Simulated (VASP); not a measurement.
InTe: band structure with MS2

The system is InTe.

```
Te In
1.0
     0.00000    3.08000    3.08000
     3.08000    0.00000    3.08000
     3.08000    3.08000    0.00000
Te In
1 1
Direct
  0.50000 0.50000 0.50000
  0.00000 0.00000 0.00000
```

- Program: VASP 6.6.1
- Task: band structure
- Functional: MS2
- Potentials or basis: VASP PAW PBE potentials, release 64 (Te, In_d)
- Cutoff: 520 eV
- k mesh: 8 × 8 × 8
- Occupations: fermi-dirac, width 0.05 eV
- Spin: no spin polarisation
- Further INCAR settings: ALGO = Normal; EDIFF = 1e-06; NBANDS = 16

The pressure is -0.1 GPa and the band gap along the path is none (metal or under the smearing width).

Levels at the corners of the path, in eV from the Fermi level:
| point | band 8 | band 9 | band 10 | band 11 | band 12 | band 13 |
| --- | --- | --- | --- | --- | --- | --- |
| Γ | -1.82 | -1.82 | -1.82 | 5.22 | 5.22 | 5.22 |
| X | -4.08 | -3.50 | -3.50 | 2.50 | 6.86 | 6.86 |
| X | -4.08 | -3.50 | -3.50 | 2.50 | 6.86 | 6.86 |
| W | -4.69 | -4.69 | 0.24 | 2.44 | 5.10 | 5.10 |
| W | -4.69 | -4.69 | 0.24 | 2.44 | 5.10 | 5.10 |
| K | -5.08 | -2.97 | -1.56 | 3.84 | 4.64 | 5.72 |
| K | -5.08 | -2.97 | -1.56 | 3.84 | 4.64 | 5.72 |
| Γ | -1.82 | -1.82 | -1.82 | 5.22 | 5.22 | 5.22 |
| Γ | -1.82 | -1.82 | -1.82 | 5.22 | 5.22 | 5.22 |
| L | -1.57 | -1.57 | 0.98 | 1.77 | 1.77 | 2.12 |
| L | -1.57 | -1.57 | 0.98 | 1.77 | 1.77 | 2.12 |
| U | -5.08 | -2.97 | -1.56 | 3.84 | 4.64 | 5.72 |
| U | -5.08 | -2.97 | -1.56 | 3.84 | 4.64 | 5.72 |
| W | -4.69 | -4.69 | 0.24 | 2.44 | 5.10 | 5.10 |
| W | -4.69 | -4.69 | 0.24 | 2.44 | 5.10 | 5.10 |
| L | -1.57 | -1.57 | 0.98 | 1.77 | 1.77 | 2.12 |
| L | -1.57 | -1.57 | 0.98 | 1.77 | 1.77 | 2.12 |
| K | -5.08 | -2.97 | -1.56 | 3.84 | 4.64 | 5.72 |
| U | -5.08 | -2.97 | -1.56 | 3.84 | 4.64 | 5.72 |
| X | -4.08 | -3.50 | -3.50 | 2.50 | 6.86 | 6.86 |

Wall time 3.4 min on 1 thread of Intel(R) Xeon(R) Platinum 8259CL CPU @ 2.50GHz (Skylake/Cascade Lake), on a shared host, peak memory 0.2 GiB.

Caveat: the PAW data sets were made with another functional, which shifts forces and pressure a little; spin-orbit coupling is left out, which moves the levels of the heavy elements.
